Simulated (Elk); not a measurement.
# Compton profiles of Cu3Pd (P4/mmm)

```yaml
crystal:
  lattice:
    - [3.69700, 0.00000, 0.00000]
    - [0.00000, 3.69700, 0.00000]
    - [0.00000, 0.00000, 3.65900]
  atoms:
    - { symbol: Cu, position: [0.00000, 0.50000, 0.50000] }
    - { symbol: Cu, position: [0.50000, 0.00000, 0.50000] }
    - { symbol: Cu, position: [0.50000, 0.50000, 0.00000] }
    - { symbol: Pd, position: [0.00000, 0.00000, 0.00000] }
```

Computed, not measured; unless marked otherwise by LDA, all-electron APW+lo in Elk 11.2.3 with local patches, scalar-relativistic. k mesh 6×6×6, Fermi-Dirac smearing of 0.027 eV, RKmax 7.5. Cell and positions are as listed in the database, not relaxed. This phase needn't be the one found at ambient conditions.

The momentum density of the 69 electrons in bands (cores left out) is summed up to 8 bohr⁻¹ and integrated over planes: J(p) = ∬ ρ(p) d²p⊥, in electrons a cell per bohr⁻¹, impulse approximation, no correlation correction.

Q: What are the directional profiles (Cartesian directions)?

A: 

```tsv
p (bohr⁻¹)	J[x]	J[z]
0.00	17.622	17.614
0.25	17.259	17.263
0.50	15.939	15.932
0.75	13.791	13.806
1.00	12.206	12.220
1.25	10.636	10.631
1.50	9.101	9.101
1.75	7.831	7.826
2.00	6.463	6.469
2.25	5.305	5.297
2.50	4.308	4.301
2.75	3.551	3.555
3.00	2.835	2.842
3.25	2.282	2.285
3.50	1.864	1.858
3.75	1.504	1.511
4.00	1.211	1.208
```

Q: How many electrons have |p| along the first direction under 4 bohr⁻¹?

A: Twice the area under J[x] is 62.15 (the cutoff trims the planes, and the coarse grid in p adds an error of a per cent or so) of 69; the rest lies at higher momentum, in the tails that orthogonality to the cores and any tightly bound shells give, or beyond the cutoff.

Limits of these numbers: coarse k mesh; this read-out of Elk was held against a second program or published values on a few crystals only; momentum cutoff trims the tails of tight shells; anisotropy of a metal carries mesh noise.

Time and hardware: the Elk run behind this (4 atoms in its input, one SCF iteration) took 94 s (wall time) on 2 threads of AMD EPYC 9R45 (Zen 5). Command: `OMP_NUM_THREADS=2 elk`. The host was shared, so the time is rough.
